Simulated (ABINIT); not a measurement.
# TaS2 (P-3m1) in ABINIT: further runs

The runs below take TaS2 through single point, relaxation of cell and atoms, with LDA, PBEsol.

Everything below comes from runs of ABINIT 10.8.3 (patched build). Logs are shortened: lines on timing, memory, paths and dates and some standing lists are left out, and cuts for length are marked. The log counts tension as positive stress, the text compression.

**1. The crystal as given**

The structure is trigonal, space group P-3m1 (No. 164). The conventional cell has a = 3.350 Å, b = 3.350 Å, c = 5.860 Å, α = 90.00°, β = 90.00°, γ = 120.00°. Around Ta (site symmetry -3m) lie 6 S at 2.43 Å. S (site symmetry 3m) has 3 Ta at 2.43 Å as nearest neighbours.

**2. Single point, LDA (cell relaxed)**

File run.abi:

```
# Pseudopotentials
pp_dirpath "./"
pseudos "Ta_sc.hgh, S.hgh"

# Structure
acell 3*1.0
rprim
     6.2172025783     0.0000000000     0.0000000000
    -3.1086012891     5.3842553710     0.0000000000
     0.0000000000     0.0000000000    10.7396849352
ntypat 2
znucl 73 16
natom 3
typat 1 2 2
xred
     0.0000000000     0.0000000000     0.0000000000
     0.6666666700     0.3333333300     0.7297813700
     0.3333333300     0.6666666700     0.2702186300
chkprim 0
chksymtnons 0
tolsym 1.0e-6

# Plane-wave basis
ecut 28.0

# k points
kptopt 1
ngkpt 7 7 4
nshiftk 1
shiftk 0.0 0.0 0.0

# Exchange and correlation
ixc 7

# Bands and occupations
nband 17
occopt 3
tsmear 0.00183747

# SCF cycle
nstep 100
tolvrs 1.0e-10

# Output
iomode 3
prtwf 0
prtden 0
prteig 0
prtebands 0
enunit 1
```

Potentials or basis: HGH LDA semicore.

Started as:

```sh
$ abinit run.abi > log 2>&1
```

run.abo:

```text
.Version 10.8.3 of ABINIT
 Symmetries : space group P-3 m 1 (#164); Bravais hP (primitive hexag.)
================================================================================
 Values of the parameters that define the memory need of the present run
     intxc =       0    ionmov =       0      iscf =       7    lmnmax =       7
     lnmax =       7     mgfft =      54  mpssoang =       3    mqgrid =    3001
     natom =       3  nloc_mem =       1    nspden =       1   nspinor =       1
    nsppol =       1      nsym =      12    n1xccc =       0    ntypat =       2
    occopt =       3   xclevel =       1
       mpw =        2572          nfft =       48600          nkpt =          28
================================================================================
================================================================================

--------------------------------------------------------------------------------
------------- Echo of variables that govern the present computation ------------
--------------------------------------------------------------------------------
 -outvars: echo values of preprocessed input variables --------
            acell      1.0000000000E+00  1.0000000000E+00  1.0000000000E+00 Bohr
              amu      1.80947900E+02  3.20660000E+01
          chkprim           0
      chksymtnons           0
             ecut      2.80000000E+01 Hartree
           enunit           1
              ixc           7
         kptrlatt        7    0    0      0    7    0      0    0    4
          kptrlen      4.29587397E+01
            natom           3
            nband          17
            ngfft          30      30      54
             nkpt          28
            nstep         100
             nsym          12
           ntypat           2
           occopt           3
           prtden           0
        prtebands           0
           prteig           0
            prtwf           0
            rprim      6.2172025783E+00  0.0000000000E+00  0.0000000000E+00
                      -3.1086012891E+00  5.3842553710E+00  0.0000000000E+00
                       0.0000000000E+00  0.0000000000E+00  1.0739684935E+01
          spgroup         164
           tolsym      1.00000000E-06
           tolvrs      1.00000000E-10
           tsmear      1.83747000E-03 Hartree
            typat      1  2  2
           xangst      0.0000000000E+00  0.0000000000E+00  0.0000000000E+00
                       1.6450009589E+00  9.4974174603E-01  4.1474909395E+00
                       1.7639233304E-11  1.8994834921E+00  1.5357055766E+00
            xcart      0.0000000000E+00  0.0000000000E+00  0.0000000000E+00
                       3.1086012892E+00  1.7947517903E+00  7.8376219854E+00
                       3.3333320015E-11  3.5895035807E+00  2.9020629498E+00
             xred      0.0000000000E+00  0.0000000000E+00  0.0000000000E+00
                       6.6666666667E-01  3.3333333333E-01  7.2978137000E-01
                       3.3333333333E-01  6.6666666667E-01  2.7021863000E-01
            znucl       73.00000   16.00000

================================================================================

 chkinp: Checking input parameters for consistency.

================================================================================
== DATASET  1 ==================================================================

--- !DatasetInfo
iteration_state: {dtset: 1, }
dimensions: {natom: 3, nkpt: 28, mband: 17, nsppol: 1, nspinor: 1, nspden: 1, mpw: 2572, }
cutoff_energies: {ecut:  28.0, pawecutdg:  -1.0, }
electrons: {nelect:   2.50000000E+01, charge:   0.00000000E+00, occopt:   3.00000000E+00, tsmear:   1.83747000E-03, }
meta: {optdriver: 0, ionmov: 0, optcell: 0, iscf: 7, paral_kgb: 0, }
...

 Exchange-correlation functional for the present dataset will be:
  LDA: Perdew-Wang 92 LSD fit to Ceperley-Alder data - ixc=7
  J.P.Perdew and Y.Wang, PRB 45, 13244 (1992)

 Real(R)+Recip(G) space primitive vectors, cartesian coordinates (Bohr,Bohr^-1):
 R(1)=  6.2172026  0.0000000  0.0000000  G(1)=  0.1608440  0.0928634  0.0000000
 R(2)= -3.1086013  5.3842554  0.0000000  G(2)=  0.0000000  0.1857267  0.0000000
 R(3)=  0.0000000  0.0000000 10.7396849  G(3)=  0.0000000  0.0000000  0.0931126
 Unit cell volume ucvol=  3.5951102E+02 bohr^3
 Angles (23,13,12)=  9.00000000E+01  9.00000000E+01  1.20000000E+02 degrees

 getcut: wavevector=  0.0000  0.0000  0.0000  ngfft=  30  30  54
         ecut(hartree)=     28.000   => boxcut(ratio)=   2.02723

--- Pseudopotential description ------------------------------------------------
- pspini: atom type   1  psp file is ./Ta_sc.hgh
    3    1    2    0      2001   0.00000      pspcod,pspxc,lmax,lloc,mmax,r2well

 pspatm : COMMENT -
  the projectors are not normalized,
  so that the KB energies are not consistent with
  definition in PRB44, 8503 (1991).
  However, this does not influence the results obtained hereafter.

- pspini: atom type   2  psp file is ./S.hgh
    3    1    1    0      2001   0.00000      pspcod,pspxc,lmax,lloc,mmax,r2well

 pspatm : COMMENT -
  the projectors are not normalized,
  so that the KB energies are not consistent with
  definition in PRB44, 8503 (1991).
  However, this does not influence the results obtained hereafter.

   1.01880768E+03                                ecore*ucvol(ha*bohr**3)
--------------------------------------------------------------------------------

================================================================================

--- !BeginCycle
iteration_state: {dtset: 1, }
solver: {iscf: 7, nstep: 100, nline: 4, wfoptalg: 0, }
tolerances: {tolvrs: 1.00E-10, }
...

     iter   Etot(hartree)      deltaE(h)  residm     vres2
 ETOT  1  -78.419156290426    -7.842E+01 1.184E-01 4.685E+03
 ETOT  2  -78.816680834388    -3.975E-01 9.572E-03 6.061E+03
 ETOT  3  -79.580186922430    -7.635E-01 9.489E-03 6.140E+01
 ETOT  4  -79.589495139726    -9.308E-03 6.365E-03 4.520E+00
 ETOT  5  -79.590243175778    -7.480E-04 8.617E-03 3.148E-01
 ETOT  6  -79.590303200165    -6.002E-05 1.562E-03 1.392E-03
 ETOT  7  -79.590303224591    -2.443E-08 1.215E-03 8.232E-04
 ETOT  8  -79.590303342570    -1.180E-07 2.615E-04 3.251E-05
 ETOT  9  -79.590303346642    -4.072E-09 3.446E-04 5.401E-07
 ETOT 10  -79.590303346714    -7.165E-11 5.182E-05 3.660E-09
 ETOT 11  -79.590303346715    -9.379E-13 6.359E-05 1.221E-11

 At SCF step   11       vres2   =  1.22E-11 < tolvrs=  1.00E-10 =>converged.

 Cartesian components of stress tensor (hartree/bohr^3)
  sigma(1 1)=  2.18095568E-04  sigma(3 2)=  0.00000000E+00
  sigma(2 2)=  2.18095575E-04  sigma(3 1)=  0.00000000E+00
  sigma(3 3)=  2.16760406E-04  sigma(2 1)= -7.52261756E-14

--- !ResultsGS
iteration_state: {dtset: 1, }
comment   : Summary of ground state results
lattice_vectors:
- [  6.2172026,   0.0000000,   0.0000000, ]
- [ -3.1086013,   5.3842554,   0.0000000, ]
- [  0.0000000,   0.0000000,  10.7396849, ]
lattice_lengths: [   6.21720,    6.21720,   10.73968, ]
lattice_angles: [ 90.000,  90.000, 120.000, ] # degrees, (23, 13, 12)
lattice_volume:   3.5951102E+02
convergence: {deltae: -9.379E-13, res2:  1.221E-11, residm:  6.359E-05, diffor: null, }
etotal    :  -7.95903033E+01
entropy   :   0.00000000E+00
fermie    :   3.05249386E-01
cartesian_stress_tensor: # hartree/bohr^3
- [  2.18095568E-04,  -7.52261756E-14,   0.00000000E+00, ]
- [ -7.52261756E-14,   2.18095575E-04,   0.00000000E+00, ]
- [  0.00000000E+00,   0.00000000E+00,   2.16760406E-04, ]
pressure_GPa:  -6.4035E+00
xred      :
- [  0.0000E+00,   0.0000E+00,   0.0000E+00, Ta]
- [  6.6667E-01,   3.3333E-01,   7.2978E-01,  S]
- [  3.3333E-01,   6.6667E-01,   2.7022E-01,  S]
cartesian_forces: # hartree/bohr
- [  4.61969008E-27,   5.33435862E-28,  -0.00000000E+00, ]
- [  1.84787603E-27,   1.17355890E-26,  -4.78111695E-06, ]
- [ -6.46756611E-27,  -1.22690248E-26,   4.78111695E-06, ]
force_length_stats: {min:   4.65038603E-27, max:   4.78111695E-06, mean:   3.18741130E-06, }
...

 Integrated electronic density in atomic spheres:
 ------------------------------------------------
 Atom  Sphere_radius  Integrated_density
    1        2.00000          9.22153458
    2        2.00000          3.96499069
    3        2.00000          3.96499069
================================================================================

 ----iterations are completed or convergence reached----

 Mean square residual over all n,k,spin=   14.421E-08; max=  63.589E-06
 reduced coordinates (array xred) for    3 atoms
       0.000000000000      0.000000000000      0.000000000000
       0.666666666667      0.333333333333      0.729781370000
       0.333333333333      0.666666666667      0.270218630000
 rms dE/dt=  2.4206E-05; max dE/dt=  5.1348E-05; dE/dt below (all hartree)
    1       0.000000000000      0.000000000000      0.000000000000
    2       0.000000000000     -0.000000000000      0.000051347690
    3       0.000000000000      0.000000000000     -0.000051347690

 cartesian coordinates (angstrom) at end:
    1      0.00000000000000     0.00000000000000     0.00000000000000
    2      1.64500095889470     0.94974174602744     4.14749093952098
    3      0.00000000001764     1.89948349205489     1.53570557660957

 cartesian forces (hartree/bohr) at end:
    1      0.00000000000000     0.00000000000000    -0.00000000000000
    2      0.00000000000000     0.00000000000000    -0.00000478111695
    3     -0.00000000000000    -0.00000000000000     0.00000478111695
 frms,max,avg= 2.2538401E-06 4.7811169E-06   0.000E+00  0.000E+00  0.000E+00 h/b

 cartesian forces (eV/Angstrom) at end:
    1      0.00000000000000     0.00000000000000    -0.00000000000000
    2      0.00000000000000     0.00000000000000    -0.00024585491858
    3     -0.00000000000000    -0.00000000000000     0.00024585491858
 frms,max,avg= 1.1589712E-04 2.4585492E-04   0.000E+00  0.000E+00  0.000E+00 e/A
 length scales=  1.000000000000  1.000000000000  1.000000000000 bohr
              =  0.529177210544  0.529177210544  0.529177210544 angstroms
 Fermi (or HOMO) energy (eV) =   8.30626   Average Vxc (eV)= -11.13955
 Eigenvalues (   eV  ) for nkpt=  28  k points:
 kpt#   1, nband= 17, wtk=  0.00510, kpt=  0.0000  0.0000  0.0000 (reduced coord)
 -60.09954  -26.95279  -26.88614  -26.88614   -6.93054   -4.67415    0.90582    4.48105
   4.48105    7.36451    7.82375    7.82375    8.18232    8.52550    8.52550   12.08470
  12.08470
 prteigrs : prtvol=0 or 1, do not print more k-points.

--- !EnergyTerms
iteration_state     : {dtset: 1, }
comment             : Components of total free energy in Hartree
kinetic             :  2.59556190329059E+01
hartree             :  1.78224471333113E+01
xc                  : -1.13358031619800E+01
Ewald energy        : -5.91385556158351E+01
psp_core            :  2.83387049657233E+00
local_psp           : -5.14841975566555E+01
non_local_psp       : -4.24316425481463E+00
internal            : -7.95897839264958E+01
'-kT*entropy'       : -5.19420219050139E-04
total_energy        : -7.95903033467149E+01
total_energy_eV     : -2.16576248580225E+03
band_energy         : -8.96507581453468E+00
...

 Cartesian components of stress tensor (hartree/bohr^3)
  sigma(1 1)=  2.18095568E-04  sigma(3 2)=  0.00000000E+00
  sigma(2 2)=  2.18095575E-04  sigma(3 1)=  0.00000000E+00
  sigma(3 3)=  2.16760406E-04  sigma(2 1)= -7.52261756E-14

-Cartesian components of stress tensor (GPa)         [Pressure= -6.4035E+00 GPa]
- sigma(1 1)=  6.41659315E+00  sigma(3 2)=  0.00000000E+00
- sigma(2 2)=  6.41659335E+00  sigma(3 1)=  0.00000000E+00
- sigma(3 3)=  6.37731132E+00  sigma(2 1)= -2.21323050E-09

== END DATASET(S) ==============================================================
================================================================================

 -outvars: echo values of variables after computation  --------
            acell      1.0000000000E+00  1.0000000000E+00  1.0000000000E+00 Bohr
           etotal     -7.9590303347E+01
            fcart      4.6196900753E-27  5.3343586189E-28 -0.0000000000E+00
                       1.8478760301E-27  1.1735588963E-26 -4.7811169499E-06
                      -6.4675661054E-27 -1.2269024824E-26  4.7811169499E-06
            rprim      6.2172025783E+00  0.0000000000E+00  0.0000000000E+00
                      -3.1086012891E+00  5.3842553710E+00  0.0000000000E+00
                       0.0000000000E+00  0.0000000000E+00  1.0739684935E+01
           strten      2.1809556821E-04  2.1809557508E-04  2.1676040595E-04
                       0.0000000000E+00  0.0000000000E+00 -7.5226175587E-14
           xangst      0.0000000000E+00  0.0000000000E+00  0.0000000000E+00
                       1.6450009589E+00  9.4974174603E-01  4.1474909395E+00
                       1.7639233304E-11  1.8994834921E+00  1.5357055766E+00
             xred      0.0000000000E+00  0.0000000000E+00  0.0000000000E+00
                       6.6666666667E-01  3.3333333333E-01  7.2978137000E-01
                       3.3333333333E-01  6.6666666667E-01  2.7021863000E-01
 Calculation completed.
```

Wall time 63 s (1 thread of Intel Xeon at 2.70GHz, shared host); peak memory 0.08 GiB.

Results:

- Free energy: -2165.7625 eV
- Band gap on the k mesh: none (metal or under the smearing width)
- Valence electrons inside the program's atomic spheres: Ta 9.22; S 3.96

Caveat: the cutoff is too short for stress, so the log's stress isn't used; HGH potentials are hard and often keep d shells in the core, so these values are rough.

(Part 1 of 2 ends here.)
